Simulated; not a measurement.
A relaxation computed with an electronic-structure code, from input to last step.

```yaml
crystal:
  lattice:
    - [3.1630293283, 1.8261758342, 4.0706618984]
    - [-3.1630293283, 1.8261758342, 4.0706618984]
    - [0.0, -3.6523516684, 4.0706618984]
  atoms:
    - { symbol: Cs, position: [0.0, 0.0, 0.0] }
    - { symbol: I, position: [0.5, 0.5, 0.5] }
    - { symbol: Cl, position: [0.2913, 0.2913, 0.2913] }
    - { symbol: Cl, position: [0.7087, 0.7087, 0.7087] }
basis:
  ecutwfc: 420
kpoints:
  mp_grid: { grid: [6, 6, 6] }
hamiltonian:
  xc: pbe
scf:
  occupations: { method: gaussian, width: 0.02 }
output:
  forces: true
  stress: true
  eigenvalues: true
relax:
  adjacent_minimum: "off"
  f_tol: 0.01
  max_steps: 40
```

```bash
dft run input.yaml --threads 1 --pin off --max-ram 2560MiB --backend cpu --events-out ev --progress --plain --runs-dir out
```

All numbers below come from an electronic-structure code, DFT PBE, scalar-relativistic, plane waves, PAW.

Of 3 frames 3 are shown, positions in Å and forces in eV/Å; the SCF threshold varies from step to step.

```xyz
4
Lattice="3.1630 1.8262 4.0707 -3.1630 1.8262 4.0707 0.0000 -3.6524 4.0707" Properties=species:S:1:pos:R:3:forces:R:3 pbc="T T T" step=1 free_energy_over_end_meV_per_atom=0.23
Cs    0.0000    0.0000    0.0000    0.0000    0.0000    0.0000
I     0.0000    0.0000    6.1060    0.0000    0.0000    0.0000
Cl    0.0000    0.0000    3.5574    0.0000    0.0000   -0.0921
Cl    0.0000    0.0000    8.6546    0.0000    0.0000    0.0921
4
Lattice="3.1630 1.8262 4.0707 -3.1630 1.8262 4.0707 0.0000 -3.6524 4.0707" Properties=species:S:1:pos:R:3:forces:R:3 pbc="T T T" step=2 free_energy_over_end_meV_per_atom=0.00
Cs    0.0000    0.0000    0.0000    0.0000    0.0000    0.0000
I     0.0000    0.0000    6.1060    0.0000    0.0000    0.0000
Cl    0.0000    0.0000    3.5457    0.0000    0.0000    0.0129
Cl    0.0000    0.0000    8.6663    0.0000    0.0000   -0.0129
4
Lattice="3.1630 1.8262 4.0707 -3.1630 1.8262 4.0707 0.0000 -3.6524 4.0707" Properties=species:S:1:pos:R:3:forces:R:3 pbc="T T T" step=3 free_energy_over_end_meV_per_atom=0.00
Cs    0.0000    0.0000    0.0000    0.0000    0.0000    0.0000
I     0.0000    0.0000    6.1060    0.0000    0.0000    0.0000
Cl    0.0000    0.0000    3.5471    0.0000    0.0000    0.0002
Cl    0.0000    0.0000    8.6649    0.0000    0.0000   -0.0002
```

Time: 9.8 s on 1 thread of Intel(R) Xeon(R) 6975P-C (Granite Rapids) (shared host), peak memory 0.59 GiB.